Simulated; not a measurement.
K$_{2}$ZnBr$_{4}$: pressure and gap against volume

A database entry relaxed whole under r2SCAN (P2_1):

```xyz
14
Lattice="7.3056 0.0000 0.0316 0.0000 7.5403 0.0000 -2.8933 0.0000 8.5469" Properties=species:S:1:pos:R:3 pbc="T T T"
K     3.9643    1.6904    4.8874
K     0.4480    5.4605    3.6911
K     5.0596    1.7110    0.4531
K    -0.6473    5.4812    8.1253
Zn    1.4384    1.9749    1.7327
Zn    2.9739    5.7451    6.8457
Br   -1.9806    2.2115    7.9402
Br    6.3929    5.9816    0.6383
Br   -0.4920    2.1570    3.1587
Br    4.9043    5.9271    5.4198
Br    2.7083    7.5149    2.1837
Br    1.7040    3.7448    6.3948
Br    3.0077    3.7385    2.3086
Br    1.4046   -0.0317    6.2699
```

The cell was scaled uniformly, its shape held, and the atoms relaxed at each volume with plane-wave PAW DFT (r2SCAN, 500 eV, 4×4×4 Γ-centred mesh, fermi-dirac occupations of width 0.020 eV; no spin, no spin-orbit coupling). One row is withheld.

```tsv
volume (Å³/atom)	energy over the lowest (meV/atom)	pressure (GPa)	gap over mesh and path (eV)
31.658	5.0	0.87	4.437
32.332	?	?	?
33.005	0.5	0.25	4.431
33.679	0.0	-0.01	4.424
34.352	0.5	-0.22	4.418
35.026	1.8	-0.40	4.411
35.700	3.8	-0.56	4.404
```

Question: Fit the pressures of the other rows to the third-order Birch-Murnaghan form.

Answer: With f = [(V₀/V)^(2/3) − 1]/2 and P = 3B₀f(1 + 2f)^(5/2)[1 + 3(B₀′ − 4)f/2], least squares gives V₀ = 33.67 Å³ an atom, B₀ = 11.6 GPa and B₀′ = 6.4; the rows miss the fit by less than 0.01 GPa. The slope of the energies differs from these pressures by less than 0.05 GPa.

Question: How does the gap move with volume?

Answer: A parabola in ln(V/V₀) through the other rows has the slope dE_g/d ln V = -0.3 eV at V₀, so by B₀ the gap moves by +25 meV a GPa at this fixed shape: it widens under pressure.

Question: What does the withheld row hold?

Answer: The fit gives 0.53 GPa at 32.332 Å³; the run gave 0.53 GPa and 2.1 meV an atom. Its gap is 4.434 eV, against 4.434 eV from the parabola.

Caveats: the shape of the cell was held, so B₀ is an upper bound where the axes differ in stiffness; 0 K, fixed nuclei; the symmetry was kept, and this need not be the phase that is stable at 0 K; one mesh for all volumes; r2SCAN gaps lie as a rule under measured ones; the slope of the gap can be off by tens of per cent, more where shallow d levels or spin-orbit coupling act on the edges; no spin-orbit coupling, which narrows gaps of heavier elements; pressure is positive in compression.

Run times: 8 timed runs behind this (inputs of 14 atoms) took 2 to 3.8 min of wall time each (median 2.9 min), on 4 threads of Intel Xeon Platinum 8488C (Sapphire Rapids). Launch command: `dft run input.yaml --threads 4 --pin off --max-ram 10240MiB --backend cpu --events-out ev --progress --plain --runs-dir out`. The hosts were shared, so the times are rough. The program was a development build.
